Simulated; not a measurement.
**MoSeS: energy along a strain**

MoSeS, P-3m1, a = 3.219 Å, c = 12.473 Å. The structure is a Materials Project entry; whether it is the stable form wasn't checked. The program: PBE+D3(BJ), PAW, 420 eV, Γ-centred 12×12×4 mesh on 6 atoms, Gaussian smearing 0.05 eV; no spin polarisation. Cell vectors (Å): 3.219 0.000 0.000; -1.610 2.788 0.000; 0.000 0.000 12.473. The cell is strained by x per cent times the pattern (1 0 0 0 0 0) in the order xx yy zz yz xz xy (engineering shears), with fractional coordinates held. y is the free energy over the start, V0 = 18.656 Å³/atom.

| x (%) | y (meV/atom) |
| --- | --- |
| -6.00 | 59.47 |
| -4.50 | 32.09 |
| -3.00 | 13.69 |
| 0.00 | 0.00 |
| 1.50 | 3.03 |
| 3.00 | 11.66 |
| 4.50 | 25.25 |
| 6.00 | ? |

Question: Fit y = c2 x² + c3 x³ to the other rows, get the stiffness along the pattern, and predict the missing energy.

Answer: Least squares on the rows shown. y = 1.4178 x² − 0.038612 x³. The clamped-ion stiffness p·C·p = 2 × 14.18 eV × 160.2 / 18.656 Å³ = 243 GPa, which is C11 in these axes. At x = 6.00 the fit asked for gives 42.70 meV/atom. The run gave 43.23 meV/atom, so the fit is 0.53 meV/atom too low, 0.89 % of the span of the series, against an rms of 0.09 meV/atom on the fitted rows. The row lies outside the fitted range. With a term in x⁴ added, a fit to the same known rows predicts 43.25 meV/atom, so most of the miss is curvature that the known rows already hold.

Cost: 8 runs of about 4.8 core-minutes in all, on Arm Neoverse V2 (shared hosts).